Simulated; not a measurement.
Write the native input for the program that does the following.

```
Task                : single point
Functional          : PBE
Potentials or basis : all-electron LAPW, scalar-relativistic
Cutoff              : 152 eV (chosen from the basis error)
Basis error allowed : 0.002 eV/atom
k mesh              : 5 × 5 × 5
Occupations         : fermi-dirac, width 0.03 eV
Spin                : no spin polarisation
```

The system is MgTe.

```
Te Mg
1.0
     0.00000    2.97240    2.97240
     2.97240    0.00000    2.97240
     2.97240    2.97240    0.00000
Te Mg
1 1
Direct
  0.50000 0.50000 0.50000
  0.00000 0.00000 0.00000
```

The cell comes from a database or a generator and needn't be the stable form of this composition.

One way to write it, as run:

input.yaml

```yaml
crystal:
  lattice:
    - [0.0, 2.97239522, 2.97239522]
    - [2.97239522, 0.0, 2.97239522]
    - [2.97239522, 2.97239522, 0.0]
  atoms:
    - { symbol: Te, position: [0.5, 0.5, 0.5] }
    - { symbol: Mg, position: [0.0, 0.0, 0.0] }
kpoints:
  mp_grid: { grid: [5, 5, 5] }
scf:
  occupations: { method: fermi_dirac, width: 0.03 }
hamiltonian:
  xc: pbe
  pseudopotentials: { kind: all_electron, lapw: { basis_error: 0.002 } }
output:
  forces: true
  stress: true
  eigenvalues: true
```

Potentials or basis: all-electron LAPW, scalar-relativistic.

Launch:

```console
$ dft run input.yaml --threads 1 --pin off --max-ram 3072MiB --backend cpu --events-out ev --progress --plain --runs-dir out
```

Results of the run:

- Pressure: 0.9 GPa
- Band gap on the k mesh: 0.81 eV, indirect (least direct gap 2.19 eV)

Caveat: spin-orbit coupling is left out, which moves the levels of the heavy elements; an odd mesh through Γ misses points on the zone boundary, where band edges often lie.

Wall time 2.2 s on 1 thread of Intel(R) Xeon(R) Platinum 8259CL CPU @ 2.50GHz (Skylake/Cascade Lake), with other jobs on the host, peak memory 0.27 GiB.
